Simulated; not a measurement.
In₂O₃: gradients before and after relaxing the atoms

Start: a computed structure from the Materials Project (it need not be an observed phase), atoms as given.

Space group R-3c:H (No. 167); a = 5.5162, c = 14.5911 Å, γ = 120.00°.

| site | Wyckoff | site symmetry | x | y | z |
| --- | --- | --- | --- | --- | --- |
| In | 12c | 3. | 0.0000 | 0.0000 | 0.1429 |
| O | 18e | .2 | 0.6298 | 0.9632 | 0.9167 |

One atom of each set is listed; the run and its k-mesh use a cell of 10 atoms with edges of 5.81, 5.81, 5.81 Å.

Method: Kohn–Sham DFT, PBE, plane waves and PAW, scalar-relativistic, 420 eV cutoff, Γ-centred 6×6×6 k-points, Fermi–Dirac smearing 0.01 eV.

The largest force at the start is 0.083 eV/Å. Relaxing the ions at fixed cell moves them by 0.008 Å at most (atom 2, In) and 0.005 Å rms.

```csv
site,moved (Å),first shell before,first shell after,V_zz before (10²¹ V/m²),η before
In,0.008,6 O at 2.13–2.26 Å,6 O at 2.13–2.27 Å,4.38,0.00
O,0.001,4 In at 2.13–2.26 Å,4 In at 2.13–2.27 Å,-4.55,0.54
```

Task: How do the gradients change?

Result: 

```tsv
site	V_zz after	η after	change of V_zz
In	4.64	0.00	+0.26
O	-4.52	0.55	+0.03
```

The largest change of V_zz is on In, from 4.38 to 4.64. In per cent, |V_zz| changes by +6 on In, -1 on O (all sites that start above 0.5).

At this cell the PBE pressure is 5 GPa, so with PBE the cell would grow if it were relaxed. The entry's cell may itself be off. Without spin–orbit coupling (the program notes it for In) the gradients can shift by some per cent, and by up to a factor of two, as the program warns.

Timing: of two timed runs behind this (inputs of 10 atoms), the shorter needed 17 s of wall time and the longer 36 s, on one thread of Arm Neoverse V2. Launch command: `dft run input.yaml --threads 1 --pin off --max-ram 3072MiB --backend cpu --events-out ev --progress --plain --runs-dir out`. The hosts were shared, so the times are rough. The program was a development build.
